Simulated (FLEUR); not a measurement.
# CuO (P4/mmm) in FLEUR: settings compared, part 2 of 2

FLEUR MaX-R8.1 (later development tree). Earlier steps stand in the parts before.

**4. Band structure, r2SCAN**

Changes to inp.xml since step 3:

```diff
@@ -7,5 +7,8 @@
       <cutoffs Kmax="5.13" Gmax="15.9" GmaxXC="15.9" numbands="0"/>
-      <scfLoop itmax="60" minDistance="0.00001" maxIterBroyd="15" imix="Anderson" alpha="0.05" precondParam="0.0" spinf="2.0" sdNocoIR="T"/>
-      <coreElectrons ctail="T" frcor="F" kcrel="0" coretail_lmax="0"/>
-      <xcFunctional name="PBEs" relativisticCorrections="F"/>
+      <scfLoop itmax="80" minDistance="0.0001" maxIterBroyd="30" imix="Anderson" alpha="0.05" precondParam="0.0" spinf="2.0" sdNocoIR="T"/>
+      <coreElectrons ctail="F" frcor="F" kcrel="0" coretail_lmax="0"/>
+      <xcFunctional name="LibXC" relativisticCorrections="F">
+         <LibXCName exchange="mgga_x_r2scan" correlation="mgga_c_r2scan"/>
+         <AuxGGA exchange="117" correlation="130"/>
+      </xcFunctional>
       <magnetism jspins="1"/>
```

crystal.txt reads:

```
CuO
&input cartesian=F /
4.1609370000  0.0000000000  0.0000000000
0.0000000000  4.1609370000  0.0000000000
0.0000000000  0.0000000000  3.8876430000
1.8897261246
1.0 1.0 1.0

6
29 0.5000000000  0.0000000000  0.5000000000
29 0.0000000000  0.5000000000  0.5000000000
29 0.0000000000  0.0000000000  0.0000000000
8 0.0000000000  0.0000000000  0.5000000000
8 0.5000000000  0.0000000000  0.0000000000
8 0.0000000000  0.5000000000  0.0000000000

&kpt div1=7 div2=7 div3=7 gamma=T /
```

Changes to inp.xml (bands) since step 3:

```diff
@@ -7,5 +7,8 @@
       <cutoffs Kmax="5.13" Gmax="15.9" GmaxXC="15.9" numbands="0"/>
-      <scfLoop itmax="60" minDistance="0.00001" maxIterBroyd="15" imix="Anderson" alpha="0.05" precondParam="0.0" spinf="2.0" sdNocoIR="T"/>
-      <coreElectrons ctail="T" frcor="F" kcrel="0" coretail_lmax="0"/>
-      <xcFunctional name="PBEs" relativisticCorrections="F"/>
+      <scfLoop itmax="80" minDistance="0.0001" maxIterBroyd="30" imix="Anderson" alpha="0.05" precondParam="0.0" spinf="2.0" sdNocoIR="T"/>
+      <coreElectrons ctail="F" frcor="F" kcrel="0" coretail_lmax="0"/>
+      <xcFunctional name="LibXC" relativisticCorrections="F">
+         <LibXCName exchange="mgga_x_r2scan" correlation="mgga_c_r2scan"/>
+         <AuxGGA exchange="117" correlation="130"/>
+      </xcFunctional>
       <magnetism jspins="1"/>
```

Potentials or basis: all-electron, FLAPW.

Run with:

```sh
> inpgen -f crystal.txt -profile fastHighL
> # inp.xml edited to the form shown
> fleur_MPI
> fleur_MPI   # second run, on inp.xml (bands)
```

Output:

```text
Welcome to FLEUR        (www.flapw.de)
      MaX-Release 8.1          (www.max-centre.eu)
 func_ids         498         497         498         497
 MetaGGA potential functional detected - V_tau will be computed
 Auxiliary Potential for radial basis: exchange=         117  correlation=         130
The functional 'Re-regularized SCAN exchange by Furness et al' is an exchange functional, it belongs to the 'MGGA' family and is defined in the reference(s):
[1] J. W. Furness, A. D. Kaplan, J. Ning, J. P. Perdew, and J. Sun.,  J. Phys. Chem. Lett. 11, 8208-8215 (2020)
[2] J. W. Furness, A. D. Kaplan, J. Ning, J. P. Perdew, and J. Sun.,  J. Phys. Chem. Lett. 11, 9248-9248 (2020)
The functional 'Re-regularized SCAN correlation by Furness et al' is a correlation functional, it belongs to the 'MGGA' family and is defined in the reference(s):
[1] J. W. Furness, A. D. Kaplan, J. Ning, J. P. Perdew, and J. Sun.,  J. Phys. Chem. Lett. 11, 8208-8215 (2020)
[2] J. W. Furness, A. D. Kaplan, J. Ning, J. P. Perdew, and J. Sun.,  J. Phys. Chem. Lett. 11, 9248-9248 (2020)
 Using same functional for VXC and EXC

 ========== k-point set info ==========
 Selected k-point list: default-1
 k-point list type: mesh
 7 x 7 x 7
 Number of k points: 40

 ------------Calculation Setup---------------------------
 Number of MPI-tasks      :            1
 Number of PE/node        :            1
 Number of OMP-threads    :            1
 Most efficient MPI parallelization for:
           1           2           4           5           8          10          20          40
 Additional eigenvalue parallelization possible
 Number of basis functions:         1266
 Approximate size of matrices (H+S) per k-point:         0.024 GB
 --------------------------------------------------------
The functional 'Hammer, Hansen, and Norskov' is an exchange functional, it belongs to the 'GGA' family and is defined in the reference(s):
[... 6 lines left out ...]
 Reset of history
 Reset of history
 Iteration:     1   Distance:      48.91785867 me/bohr^3
The functional 'Hammer, Hansen, and Norskov' is an exchange functional, it belongs to the 'GGA' family and is defined in the reference(s):
[1] B. Hammer, L. B. Hansen, and J. K. Nørskov.,  Phys. Rev. B 59, 7413 (1999)
The functional 'Perdew, Burke & Ernzerhof' is a correlation functional, it belongs to the 'GGA' family and is defined in the reference(s):
[1] J. P. Perdew, K. Burke, and M. Ernzerhof.,  Phys. Rev. Lett. 77, 3865 (1996)
[2] J. P. Perdew, K. Burke, and M. Ernzerhof.,  Phys. Rev. Lett. 78, 1396 (1997)
 Using same functional for VXC and EXC
 Iteration:     2   Distance:      37.79713727 me/bohr^3
The functional 'Hammer, Hansen, and Norskov' is an exchange functional, it belongs to the 'GGA' family and is defined in the reference(s):
[1] B. Hammer, L. B. Hansen, and J. K. Nørskov.,  Phys. Rev. B 59, 7413 (1999)
The functional 'Perdew, Burke & Ernzerhof' is a correlation functional, it belongs to the 'GGA' family and is defined in the reference(s):
[1] J. P. Perdew, K. Burke, and M. Ernzerhof.,  Phys. Rev. Lett. 77, 3865 (1996)
[2] J. P. Perdew, K. Burke, and M. Ernzerhof.,  Phys. Rev. Lett. 78, 1396 (1997)
 Using same functional for VXC and EXC
 Iteration:     3   Distance:      31.95729008 me/bohr^3
The functional 'Hammer, Hansen, and Norskov' is an exchange functional, it belongs to the 'GGA' family and is defined in the reference(s):
[1] B. Hammer, L. B. Hansen, and J. K. Nørskov.,  Phys. Rev. B 59, 7413 (1999)
The functional 'Perdew, Burke & Ernzerhof' is a correlation functional, it belongs to the 'GGA' family and is defined in the reference(s):
[1] J. P. Perdew, K. Burke, and M. Ernzerhof.,  Phys. Rev. Lett. 77, 3865 (1996)
[2] J. P. Perdew, K. Burke, and M. Ernzerhof.,  Phys. Rev. Lett. 78, 1396 (1997)
 Using same functional for VXC and EXC
 Iteration:     4   Distance:      19.67957028 me/bohr^3
The functional 'Hammer, Hansen, and Norskov' is an exchange functional, it belongs to the 'GGA' family and is defined in the reference(s):
[1] B. Hammer, L. B. Hansen, and J. K. Nørskov.,  Phys. Rev. B 59, 7413 (1999)
The functional 'Perdew, Burke & Ernzerhof' is a correlation functional, it belongs to the 'GGA' family and is defined in the reference(s):
[1] J. P. Perdew, K. Burke, and M. Ernzerhof.,  Phys. Rev. Lett. 77, 3865 (1996)
[2] J. P. Perdew, K. Burke, and M. Ernzerhof.,  Phys. Rev. Lett. 78, 1396 (1997)
 Using same functional for VXC and EXC
 Iteration:     5   Distance:      17.23356387 me/bohr^3
The functional 'Hammer, Hansen, and Norskov' is an exchange functional, it belongs to the 'GGA' family and is defined in the reference(s):
[... 102 lines left out ...]
 Using same functional for VXC and EXC
 Iteration:    20   Distance:       0.00110870 me/bohr^3
The functional 'Hammer, Hansen, and Norskov' is an exchange functional, it belongs to the 'GGA' family and is defined in the reference(s):
[1] B. Hammer, L. B. Hansen, and J. K. Nørskov.,  Phys. Rev. B 59, 7413 (1999)
The functional 'Perdew, Burke & Ernzerhof' is a correlation functional, it belongs to the 'GGA' family and is defined in the reference(s):
[1] J. P. Perdew, K. Burke, and M. Ernzerhof.,  Phys. Rev. Lett. 77, 3865 (1996)
[2] J. P. Perdew, K. Burke, and M. Ernzerhof.,  Phys. Rev. Lett. 78, 1396 (1997)
 Using same functional for VXC and EXC
 Iteration:    21   Distance:       0.00015957 me/bohr^3
The functional 'Hammer, Hansen, and Norskov' is an exchange functional, it belongs to the 'GGA' family and is defined in the reference(s):
[1] B. Hammer, L. B. Hansen, and J. K. Nørskov.,  Phys. Rev. B 59, 7413 (1999)
The functional 'Perdew, Burke & Ernzerhof' is a correlation functional, it belongs to the 'GGA' family and is defined in the reference(s):
[1] J. P. Perdew, K. Burke, and M. Ernzerhof.,  Phys. Rev. Lett. 77, 3865 (1996)
[2] J. P. Perdew, K. Burke, and M. Ernzerhof.,  Phys. Rev. Lett. 78, 1396 (1997)
 Using same functional for VXC and EXC
 Iteration:    22   Distance:       0.00014205 me/bohr^3
The functional 'Hammer, Hansen, and Norskov' is an exchange functional, it belongs to the 'GGA' family and is defined in the reference(s):
[1] B. Hammer, L. B. Hansen, and J. K. Nørskov.,  Phys. Rev. B 59, 7413 (1999)
The functional 'Perdew, Burke & Ernzerhof' is a correlation functional, it belongs to the 'GGA' family and is defined in the reference(s):
[1] J. P. Perdew, K. Burke, and M. Ernzerhof.,  Phys. Rev. Lett. 77, 3865 (1996)
[2] J. P. Perdew, K. Burke, and M. Ernzerhof.,  Phys. Rev. Lett. 78, 1396 (1997)
 Using same functional for VXC and EXC
 Iteration:    23   Distance:       0.00003103 me/bohr^3

 ********************************************************************
 Run finished successfully
 Stop message:
   all done
 ********************************************************************
```

It took 16 min on 1 thread of Arm Neoverse V1, shared host; peak memory 0.16 GiB.

What came out:

| Property | Result |
| --- | --- |
| Free energy | -141262.6949 eV |
| Band gap along the path | none (metal or under the smearing width) |
| Valence electrons inside the program's atomic spheres | Cu 17.08, 17.04; O 4.71, 4.66 (radii Cu 1.91, O 1.46 bohr) |

Levels at the corners of the path, in eV from the Fermi level:
| point | band 36 | band 37 | band 38 | band 39 | band 40 | band 41 |
| --- | --- | --- | --- | --- | --- | --- |
| Γ | -1.61 | -1.61 | -1.44 | -1.35 | 1.63 | 6.70 |
| X | -1.46 | -1.20 | -0.68 | -0.59 | 4.24 | 4.31 |
| M | -0.93 | -0.47 | -0.47 | 1.00 | 3.84 | 6.78 |
| Γ | -1.61 | -1.61 | -1.44 | -1.35 | 1.63 | 6.70 |
| Z | -0.71 | -0.32 | -0.32 | 0.08 | 5.45 | 7.24 |
| R | -0.59 | -0.24 | 1.21 | 1.31 | 4.94 | 7.03 |
| A | 1.24 | 1.26 | 1.36 | 1.36 | 2.19 | 7.58 |
| Z | -0.71 | -0.32 | -0.32 | 0.08 | 5.45 | 7.24 |
| X | -1.46 | -1.20 | -0.68 | -0.59 | 4.24 | 4.31 |
| R | -0.59 | -0.24 | 1.21 | 1.31 | 4.94 | 7.03 |
| M | -0.93 | -0.47 | -0.47 | 1.00 | 3.84 | 6.78 |
| A | 1.24 | 1.26 | 1.36 | 1.36 | 2.19 | 7.58 |

Core levels (eV from the Fermi level):
```csv
atom,levels
1 Cu,"1s1/2 -8846.6, 2s1/2 -1059.1, 2p1/2 -927.1, 2p3/2 -906.6"
2 Cu,"1s1/2 -8846.6, 2s1/2 -1059.1, 2p1/2 -927.1, 2p3/2 -906.6"
3 Cu,"1s1/2 -8847.2, 2s1/2 -1059.8, 2p1/2 -927.8, 2p3/2 -907.3"
4 O,1s1/2 -507.1
5 O,1s1/2 -505.6
6 O,1s1/2 -505.6
```

Caveat: the meta-GGA is that of a development version, with a GGA for the radial functions and cores and without core tails; an odd number of electrons without spin polarisation forces a metal; a magnetic or distorted state may lie lower; the run has no spin polarisation; semilocal functionals often make such compounds metallic where correlation or magnetic order opens a gap, which also shifts bond lengths.
